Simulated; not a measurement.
# ScIn3 (Pm-3m): notebook

One crystal, ScIn3, is run at these levels: r2SCAN; tasks: relaxation of cell and atoms.

Everything below comes from runs of the program. Logs are shortened: lines on timing, memory, paths and dates and some standing lists are left out, and cuts for length are marked.

**1. Starting point**

It takes space group Pm-3m (No. 221, cubic). The conventional cell has a = 4.460 Å, b = 4.460 Å, c = 4.460 Å, α = 90.00°, β = 90.00°, γ = 90.00°. In (site symmetry 4/mmm) has 8 In at 3.15 Å and 4 Sc at 3.15 Å as nearest neighbours. Sc (site symmetry m-3m) is surrounded by 12 In at 3.15 Å.

**2. Relaxation of cell and atoms, r2SCAN**

File input.yaml:

```yaml
crystal:
  lattice:
    - [4.46, 0.0, 0.0]
    - [0.0, 4.46, 0.0]
    - [0.0, 0.0, 4.46]
  atoms:
    - { symbol: In, position: [0.5, 0.5, 0.0] }
    - { symbol: In, position: [0.5, 0.0, 0.5] }
    - { symbol: In, position: [0.0, 0.5, 0.5] }
    - { symbol: Sc, position: [0.0, 0.0, 0.0] }
hamiltonian:
  xc: r2scan
  pseudopotentials: { kind: paw }
kpoints:
  mp_grid: { grid: [6, 6, 6] }
scf:
  occupations: { method: fermi_dirac, width: 0.05 }
output:
  forces: true
  stress: true
  eigenvalues: true
relax:
  f_tol: 0.01
  max_steps: 40
  cell: { stress_tol: 0.05 }
```

Potentials or basis: built-in PAW.

Run with:

```sh
> dft run input.yaml --threads 2 --pin off --max-ram 5632MiB --backend cpu --events-out ev --progress --plain --runs-dir out
```

Output:

```text
Warning: RAYON_NUM_THREADS=2 ignored (pool sized by the plan → 2); use --threads N
Engine: dft, aarch64-unknown-linux-gnu
Pseudopotentials: kind: paw
Pseudopotential: In, paw, valence charge 13, recommended cutoff 500 eV (meta_gga), In.paw
Pseudopotential: Sc, paw, valence charge 11, recommended cutoff 500 eV (meta_gga), Sc.paw
Functional definition: r2SCAN
  parameter k0 = 0.174
  parameter k1 = 0.065
  parameter a1 = 4.9479
  exchange = r2scan_x(k0 = k0, k1 = k1, a1 = a1)
  correlation = r2scan_c
Crystal: 4 atoms, lattice volume = 88.717 Å³
Basis set: ecut = 500 eV, 2301 PW (Γ), exchange–correlation on 144×144×144 points (64 copies of the dense FFT grid, shifted against one another)
Bands: 30, of which v1, the nominal top of the filled ones, is band 25 counted from 1 (24 counted from 0)
Symmetry: 48 space group operations
Space group: Pm-3m (ITA 221), of the structure as read, at distance tolerance 4.5e-5 Å
k-points: 20 of 216
Non-local potential: In, projectors of the file, l = 0: 2, l = 1: 2, l = 2: 2, l = 3: 2
Non-local potential: Sc, projectors of the file, l = 0: 3, l = 1: 2, l = 2: 3, l = 3: 1
PAW form: soft (Blöchl's): semilocal exchange-correlation on the pseudo side does not see the compensation charge
PAW frozen core: In, regenerated for the run's functional (the file was generated under x = pbe(κ = 0.804, μ = 0.2195149727645171), c = pbe(β = 0.06672455060314922))
PAW frozen core: Sc, regenerated for the run's functional (the file was generated under x = pbe(κ = 0.804, μ = 0.2195149727645171), c = pbe(β = 0.06672455060314922))
PAW one-centre angular grid: In, 590 points (default); XC on 289 of its mesh's 2783 points in the sphere
PAW one-centre angular grid: Sc, 590 points (default); XC on 160 Gauss nodes
Initial density: superposition of atomic densities (neutral atoms: chi_scale 0, normalization atom), corrected by the library's trained network
Initial wavefunctions: pseudopotential atomic-orbital guess
Functional: x = r2scan, c = r2scan; τ floored in thin density (d = 2e-4 eV/Å³)
SCF iter   1: F=—  HF=-18977.653943 eV  |F-HF|=—  |Δ(HF+E_count)|=         —  Δρ=1.07e-2  dr2=1.10e-1  dr2_τ=1.73e-2  ethr=1.77e-3  ⟨swp⟩=6.1  Hψ=2512  notcnv=0
preconditioner: auto → Resta (q_TF=auto, 2.480 Å⁻¹)  ε∞=4.3  [insulator: Δε(μ)=0.242 eV  Ē_g=14.086 eV  σ=0.050 eV  W_gap=0.71  n_scr=26 (ndim 8)  ℏωp=25.5 eV  f_vac=0.000  D(μ)=0.70/eV (n_scr^D=0)  ε∞_Penn≈4.3]
SCF iter   2: F=—  HF=-18977.687075 eV  |F-HF|=—  |Δ(HF+E_count)|=   3.31e-2  Δρ=3.30e-3  dr2=1.08e-2  dr2_τ=1.28e-3  ethr=2.20e-4  ⟨swp⟩=3.0  Hψ=1389  notcnv=0  defer=1
SCF iter   3: F=—  HF=-18977.686499 eV  |F-HF|=—  |Δ(HF+E_count)|=   5.76e-4  Δρ=1.63e-3  dr2=3.13e-3  dr2_τ=6.68e-5  ethr=2.15e-5  ⟨swp⟩=2.2  Hψ=783  notcnv=0  defer=1
SCF iter   4: F=—  HF=-18977.686775 eV  |F-HF|=—  |Δ(HF+E_count)|=   2.77e-4  Δρ=3.29e-4  dr2=1.80e-4  dr2_τ=5.81e-6  ethr=6.25e-6  ⟨swp⟩=2.0  Hψ=731  notcnv=0  defer=1
SCF iter   5: F=—  HF=-18977.686837 eV  |F-HF|=—  |Δ(HF+E_count)|=   6.19e-5  Δρ=1.03e-4  dr2=8.86e-6  dr2_τ=1.65e-7  ethr=3.60e-7  ⟨swp⟩=2.9  Hψ=1036  notcnv=0  defer=1
SCF iter   6: F=—  HF=-18977.686847 eV  |F-HF|=—  |Δ(HF+E_count)|=   9.99e-6  Δρ=1.87e-5  dr2=2.51e-7  dr2_τ=8.47e-9  ethr=1.77e-8  ⟨swp⟩=2.0  Hψ=983  notcnv=0  defer=1
SCF iter   7: F=-18977.686848 eV  HF=-18977.686848 eV  |F-HF|=1.42e-8  |Δ(HF+E_count)|=   3.16e-7  Δρ=3.80e-6  dr2=1.00e-8  dr2_τ=5.21e-10  ethr=2.00e-10  ⟨swp⟩=6.3  Hψ=2604  notcnv=0
SCF 1 converged in 7 iterations: F = -18977.686848 eV  dr2 = 1.00e-8
[... 42 lines left out ...]
E sigma→0 (E₀):  -18977.694030 eV
Entropy (-TS):   -0.006418 eV (-1.605 meV/atom)
Fermi energy:    11.986389 eV
--- Per-component energies (eV) ---
  E_band       = -190.764365
  E_kinetic    = 991.206851
  E_local      = -3792.899750  (includes V_loc(G=0)·N_el)
  E_nonlocal   = 1182.293699
  E_hartree    = 1458.887206
  E_xc         = -706.082494
  E_vxc        = -466.959445  (∫ρ·V_xc dr)
  E_paw        = -13513.638111  (= ΣΔE_a)
  E_vpaw       = -1054.575767  (= ΣTr[D̂ρ^β])
  E_aug_tail   = 0.000028  (compensation charges beyond the density's cutoff)
  E_vtau       = 32.395571  (kinetic-family band-sum trace: ∫τ·v_τ [+ j·A + Jᵃ·Aᵃ] dr)
  E_ewald      = -4600.116396
  E_core_change = 2.658146  (= ΣΔE_core)
  E_smearing   = -0.006418  (= −TS)
  E_closure    = 0.000000  (closes the sum)
  Σ components = -18977.697239   (vs F -18977.697239, Δ=0.00e0)
--- Forces (eV/Å), atoms counted from 1 ---
  atom   1  In    -0.00000000     0.00000000     0.00000000
  atom   2  In     0.00000000    -0.00000000     0.00000000
  atom   3  In     0.00000000     0.00000000    -0.00000000
  atom   4  Sc    -0.00000000     0.00000000    -0.00000000
  max |Σ_I F_I| component: 2.29e-29 eV/Å
--- Stress (GPa, compression-positive) ---
       -0.036283      -0.000000      -0.000000
       -0.000000      -0.036283      -0.000000
       -0.000000      -0.000000      -0.036283
  P = ⅓ Tr σ = -0.0363 GPa (-0.363 kbar)
--- Band table (eV; the first three rows and the last of 20) ---
  k-point 0: bands = ["-40.2169", "-17.8747", "-17.8747", "-17.8747", "-3.7140", "-3.6990", "-3.6990", "-3.6990", "-3.4555", "-3.4555", "-3.2395", "-3.2395", "-3.2395", "-3.1512", "-3.1512", "-2.9454", "-2.9260", "-2.9260", "-2.9260", "1.6161", "9.3367", "9.3367", "9.8034", "9.8034", "9.8034", "13.3845", "13.3845", "13.3845", "14.6844", "14.9887"]
  k-point 1: bands = ["-40.2168", "-17.8773", "-17.8748", "-17.8748", "-3.6893", "-3.6789", "-3.6555", "-3.6555", "-3.4459", "-3.4226", "-3.2492", "-3.2391", "-3.2391", "-3.1784", "-3.1505", "-2.9823", "-2.9823", "-2.9707", "-2.9260", "1.8498", "7.4569", "9.5194", "9.9495", "9.9495", "11.3105", "13.2362", "13.2362", "13.3887", "13.9180", "14.8946"]
  k-point 2: bands = ["-40.2167", "-17.8825", "-17.8749", "-17.8749", "-3.6684", "-3.5931", "-3.5342", "-3.5342", "-3.4228", "-3.3402", "-3.2701", "-3.2529", "-3.2462", "-3.2462", "-3.1512", "-3.1209", "-3.1209", "-3.0357", "-2.9259", "2.5382", "5.5096", "10.0765", "10.2612", "10.2612", "12.3485", "12.5368", "13.0920", "13.0920", "13.3972", "14.8474"]
  k-point 19: bands = ["-40.2162", "-17.8815", "-17.8815", "-17.8815", "-3.5600", "-3.5600", "-3.5600", "-3.5403", "-3.4410", "-3.4410", "-3.4410", "-3.2360", "-3.2360", "-3.2360", "-3.1677", "-3.1677", "-2.9600", "-2.9600", "-2.9600", "6.8957", "6.8957", "6.8957", "7.7023", "8.6994", "8.6994", "8.6994", "13.4533", "13.9811", "13.9811", "14.8418"]
--- Relaxed structure (3 steps of the walk, 3 accepted, 1 SCFs on fresh bases) ---
  F+E_penalty+E_count = -18977.69723937 eV   max|allowed force component| = 1.951e-29 eV/Å   (the final SCF, on the basis selected at the relaxed cell)
  cell:  # Å, volume = 90.8552 Å³
    - [4.495554365503115, 3.932106969790606e-34, -3.209883240645393e-34]
    - [3.932106969790606e-34, 4.495554365503115, 0.0]
    - [-3.209883240645393e-34, 0.0, 4.495554365503115]
  atoms:
    - { symbol: In, position: [0.5, 0.5, 4.318228574859601e-35] }
    - { symbol: In, position: [0.5, -7.197047624767217e-35, 0.5] }
    - { symbol: In, position: [-2.303055239929773e-34, 0.5, 0.5] }
    - { symbol: Sc, position: [6.909165719775247e-34, 1.5833504774481586e-34, -1.439409524954073e-35] }
```

It took 21 s on 2 threads of Arm Neoverse V1, shared host; peak memory 0.61 GiB.

Results:

```
Free energy                            : -18977.6972 eV
Relaxed volume                         : 22.71 Å³/atom
Relaxed cell                           : a = 4.496 Å, b = 4.496 Å, c = 4.496 Å, α = 90.00°, β = 90.00°, γ = 90.00°
Space group after relaxing (to 0.05 Å) : Pm-3m (No. 221)
Energy gained by relaxing              : 2.6 meV/atom
Ionic steps                            : 4
Pressure after relaxing                : 0.0 GPa
Band gap on the k mesh                 : none (metal or under the smearing width)
```

Step by step:
```csv
step,energy change (eV),largest force (eV/Å),volume (Å³)
1,0.0000,0.0000,88.72
2,-0.0050,0.0000,92.23
3,-0.0099,0.0000,90.86
4,-0.0104,0.0000,90.86
```

Final structure:
```
In Sc
1.0
     4.49555    0.00000    0.00000
     0.00000    4.49555    0.00000
     0.00000    0.00000    4.49555
In Sc
3 1
Cartesian
  2.2478 2.2478 0.0000
  2.2478 0.0000 2.2478
  0.0000 2.2478 2.2478
  0.0000 0.0000 0.0000
```

Caveat: the plane-wave basis is chosen anew once the cell has moved, so the energies of steps on either side of that aren't comparable; the PAW data sets come from PBE, with cores solved anew for the run's functional, which leaves a small shift of forces and pressure. Zero-point motion and thermal expansion aren't in these numbers.

**3. Relaxation of cell and atoms, r2SCAN, target pressure 2 GPa, at which the enthalpy is minimised**

input.yaml: that of step 2 with these lines changed.

```diff
@@ -24,2 +24,2 @@
   max_steps: 40
-  cell: { stress_tol: 0.05 }
+  cell: { stress_tol: 0.05, p_target: 2.0 }
```

Potentials or basis: built-in PAW.

Run with:

```sh
> dft run input.yaml --threads 2 --pin off --max-ram 5632MiB --backend cpu --events-out ev --progress --plain --runs-dir out
```

Wall time 20 s (2 threads of Arm Neoverse V1, shared host); peak memory 0.61 GiB.

It converged, with:

```
Free energy                                            : -18977.6819 eV
Relaxed volume                                         : 22.07 Å³/atom
Relaxed cell                                           : a = 4.453 Å, b = 4.453 Å, c = 4.453 Å, α = 90.00°, β = 90.00°, γ = 90.00°
Space group after relaxing (to 0.05 Å)                 : Pm-3m (No. 221)
Energy change on relaxing (the enthalpy is what falls) : +1.2 meV/atom
Ionic steps                                            : 4
Pressure after relaxing                                : 2.0 GPa
Band gap on the k mesh                                 : none (metal or under the smearing width)
```

Step by step:
```tsv
step	energy change (eV)	largest force (eV/Å)	volume (Å³)
1	0.0000	0.0000	88.72
2	0.0095	0.0000	87.93
3	0.0049	0.0000	88.28
4	0.0050	0.0000	88.28
```

Final structure:
```
In Sc
1.0
     4.45264    0.00000    0.00000
     0.00000    4.45264    0.00000
     0.00000    0.00000    4.45264
In Sc
3 1
Direct
  0.50000 0.50000 0.00000
  0.50000 0.00000 0.50000
  0.00000 0.50000 0.50000
  0.00000 0.00000 0.00000
```

Levels at points of the mesh, in eV from the Fermi level:
| k point | band 21 | band 22 | band 23 | band 24 | band 25 | band 26 | band 27 | band 28 | band 29 | band 30 |
| --- | --- | --- | --- | --- | --- | --- | --- | --- | --- | --- |
| (0.00, 0.00, 0.00) | -2.64 | -2.64 | -2.25 | -2.25 | -2.25 | 1.45 | 1.45 | 1.45 | 2.77 | 3.16 |
| (0.00, 0.00, -0.50) | -7.87 | -1.62 | -1.62 | -1.00 | -0.86 | 1.18 | 1.18 | 1.44 | 1.46 | 2.48 |
| (0.00, -0.50, -0.50) | -6.29 | -6.29 | -4.42 | -0.44 | -0.44 | 1.26 | 1.76 | 1.82 | 2.04 | 3.12 |
| (-0.50, -0.50, -0.50) | -5.13 | -5.13 | -4.43 | -3.37 | -3.37 | -3.37 | 1.57 | 2.06 | 2.06 | 2.98 |

Caveat: the plane-wave basis is chosen anew once the cell has moved, so the energies of steps on either side of that aren't comparable; the PAW data sets come from PBE, with cores solved anew for the run's functional, which leaves a small shift of forces and pressure.

**4. Relaxation of cell and atoms, r2SCAN, target pressure 5 GPa, at which the enthalpy is minimised**

input.yaml: that of step 3 with these lines changed.

```diff
@@ -21,2 +21,6 @@
   eigenvalues: true
+  write_density: true
+  write_potential: true
+  elf: true
+  volumetric_format: npy
 relax:
@@ -24,2 +28,2 @@
   max_steps: 40
-  cell: { stress_tol: 0.05, p_target: 2.0 }
+  cell: { stress_tol: 0.05, p_target: 5.0 }
```

Potentials or basis: built-in PAW.

Run with:

```sh
> dft run input.yaml --threads 2 --pin off --max-ram 5632MiB --backend cpu --events-out ev --progress --plain --runs-dir out
```

Output:

```text
Warning: RAYON_NUM_THREADS=2 ignored (pool sized by the plan → 2); use --threads N
[... 10 set-up lines as earlier in the session ...]
[... 117 lines left out ...]
  k-point 1: bands = ["-38.9699", "-16.6541", "-16.6505", "-16.6505", "-2.8319", "-2.8261", "-2.7930", "-2.7930", "-2.5573", "-2.5301", "-2.3145", "-2.3016", "-2.3016", "-2.2213", "-2.1878", "-1.9963", "-1.9963", "-1.9873", "-1.9287", "2.4259", "8.3300", "10.5681", "10.8305", "10.8305", "12.3345", "14.3588", "14.3588", "14.5315", "15.1857", "16.1883"]
  k-point 2: bands = ["-38.9697", "-16.6616", "-16.6508", "-16.6508", "-2.8064", "-2.7230", "-2.6510", "-2.6510", "-2.5277", "-2.4311", "-2.3403", "-2.3112", "-2.3095", "-2.3095", "-2.1888", "-2.1614", "-2.1614", "-2.0646", "-1.9287", "3.1535", "6.2803", "11.1329", "11.1528", "11.1528", "13.5212", "13.6225", "14.1999", "14.1999", "14.5358", "16.0934"]
  k-point 19: bands = ["-38.9689", "-16.6599", "-16.6599", "-16.6599", "-2.6875", "-2.6875", "-2.6875", "-2.6631", "-2.5386", "-2.5386", "-2.5386", "-2.2947", "-2.2947", "-2.2947", "-2.2173", "-2.2173", "-1.9716", "-1.9716", "-1.9716", "7.8357", "7.8357", "7.8357", "8.3816", "9.5338", "9.5338", "9.5338", "14.7343", "15.1693", "15.1693", "16.1610"]
--- Relaxed structure (4 steps of the walk, 4 accepted, 1 SCFs on fresh bases) ---
  F+E_penalty+E_count = -18977.61312363 eV   max|allowed force component| = 9.959e-30 eV/Å   (the final SCF, on the basis selected at the relaxed cell)
  cell:  # Å, volume = 85.0792 Å³
    - [4.39819554882019, -8.425943506694157e-34, 9.14816723583937e-34]
    - [-8.425943506694157e-34, 4.39819554882019, 0.0]
    - [-1.1234591342258877e-34, 0.0, 4.398195548820189]
  atoms:
    - { symbol: In, position: [0.5, 0.5, 5.757638099808439e-35] }
    - { symbol: In, position: [0.5, 1.4394095249482636e-35, 0.49999999999999994] }
    - { symbol: In, position: [1.525774096450271e-33, 0.5, 0.49999999999999994] }
    - { symbol: Sc, position: [-7.197047624769964e-34, 5.325815242326543e-34, -5.757638099809745e-35] }
```

It took 29 s on 2 threads of Arm Neoverse V1, shared host; peak memory 0.63 GiB.

What came out:

```
Free energy                                            : -18977.6131 eV
Relaxed volume                                         : 21.27 Å³/atom
Relaxed cell                                           : a = 4.398 Å, b = 4.398 Å, c = 4.398 Å, α = 90.00°, β = 90.00°, γ = 90.00°
Space group after relaxing (to 0.05 Å)                 : Pm-3m (No. 221)
Energy change on relaxing (the enthalpy is what falls) : +18.4 meV/atom
Ionic steps                                            : 5
Pressure after relaxing                                : 5.0 GPa
Band gap on the k mesh                                 : none (metal or under the smearing width)
```

The path:
| step | energy change (eV) | largest force (eV/Å) | volume (Å³) |
| --- | --- | --- | --- |
| 1 | 0.0000 | 0.0000 | 88.72 |
| 2 | 0.2152 | 0.0000 | 81.73 |
| 3 | 0.0662 | 0.0000 | 85.30 |
| 4 | 0.0730 | 0.0000 | 85.08 |
| 5 | 0.0737 | 0.0000 | 85.08 |

Final structure:
```
CELL_PARAMETERS angstrom
4.39820 0.00000 0.00000
0.00000 4.39820 0.00000
0.00000 0.00000 4.39820
ATOMIC_POSITIONS crystal
In 0.50000 0.50000 0.00000
In 0.50000 0.00000 0.50000
In 0.00000 0.50000 0.50000
Sc 0.00000 0.00000 0.00000
```

Levels at points of the mesh, in eV from the Fermi level:
```tsv
k point	band 21	band 22	band 23	band 24	band 25	band 26	band 27	band 28	band 29	band 30
(0.00, 0.00, 0.00)	-2.65	-2.65	-2.36	-2.36	-2.36	1.49	1.49	1.49	2.85	3.36
(0.00, 0.00, -0.50)	-8.08	-1.72	-1.72	-1.09	-0.74	1.21	1.21	1.48	1.50	2.50
(0.00, -0.50, -0.50)	-6.42	-6.42	-4.58	-0.49	-0.49	1.27	1.82	1.87	2.06	3.24
(-0.50, -0.50, -0.50)	-5.20	-5.20	-4.65	-3.50	-3.50	-3.50	1.70	2.13	2.13	3.12
```

Caveat: the plane-wave basis is chosen anew once the cell has moved, so the energies of steps on either side of that aren't comparable; the PAW data sets come from PBE, with cores solved anew for the run's functional, which leaves a small shift of forces and pressure.

**5. Relaxation of cell and atoms, r2SCAN, target pressure 10 GPa, at which the enthalpy is minimised**

input.yaml: that of step 4 with these lines changed.

```diff
@@ -28,2 +28,2 @@
   max_steps: 40
-  cell: { stress_tol: 0.05, p_target: 5.0 }
+  cell: { stress_tol: 0.05, p_target: 10.0 }
```

Run with:

```sh
> dft run input.yaml --threads 2 --pin off --max-ram 5632MiB --backend cpu --events-out ev --progress --plain --runs-dir out
```

It took 34 s on 2 threads of Arm Neoverse V1, shared host; peak memory 0.63 GiB.

It converged, with:

```yaml
Free_energy: -18977.4176 eV
Relaxed_volume: 20.21 Å³/atom
Relaxed_cell: a = 4.324 Å, b = 4.324 Å, c = 4.324 Å, α = 90.00°, β = 90.00°, γ = 90.00°
Space_group_after_relaxing_to_0.05_Å: Pm-3m (No. 221)
Energy_change_on_relaxing_the_enthalpy_is_what_falls: +67.3 meV/atom
Ionic_steps: 6
Pressure_after_relaxing: 10.0 GPa
Band_gap_on_the_k_mesh: none (metal or under the smearing width)
```

The path:
```tsv
step	energy change (eV)	largest force (eV/Å)	volume (Å³)
1	0.0000	0.0000	88.72
2	0.6363	0.0000	76.36
3	0.2308	0.0000	81.45
4	0.2651	0.0000	80.88
5	0.2678	0.0000	80.83
6	0.2693	0.0000	80.83
```

Final structure:
```yaml
crystal:
  lattice:
    - [4.32374, 0.00000, 0.00000]
    - [0.00000, 4.32374, 0.00000]
    - [0.00000, 0.00000, 4.32374]
  atoms:
    - { symbol: In, position: [0.50000, 0.50000, 0.00000] }
    - { symbol: In, position: [0.50000, 0.00000, 0.50000] }
    - { symbol: In, position: [0.00000, 0.50000, 0.50000] }
    - { symbol: Sc, position: [0.00000, 0.00000, 0.00000] }
```

Levels at points of the mesh, in eV from the Fermi level:
```csv
k point,band 23,band 24,band 25,band 26,band 27,band 28
"(0.00, 0.00, 0.00)",-2.55,-2.55,-2.55,1.52,1.52,1.52
"(0.00, 0.00, -0.50)",-1.90,-1.24,-0.60,1.22,1.22,1.51
"(0.00, -0.50, -0.50)",-4.84,-0.60,-0.60,1.25,1.86,1.90
"(-0.50, -0.50, -0.50)",-5.01,-3.72,-3.72,-3.72,1.85,2.19
```

Caveat: the plane-wave basis is chosen anew once the cell has moved, so the energies of steps on either side of that aren't comparable; the PAW data sets come from PBE, with cores solved anew for the run's functional, which leaves a small shift of forces and pressure.

(Part 1 of 2 ends here.)
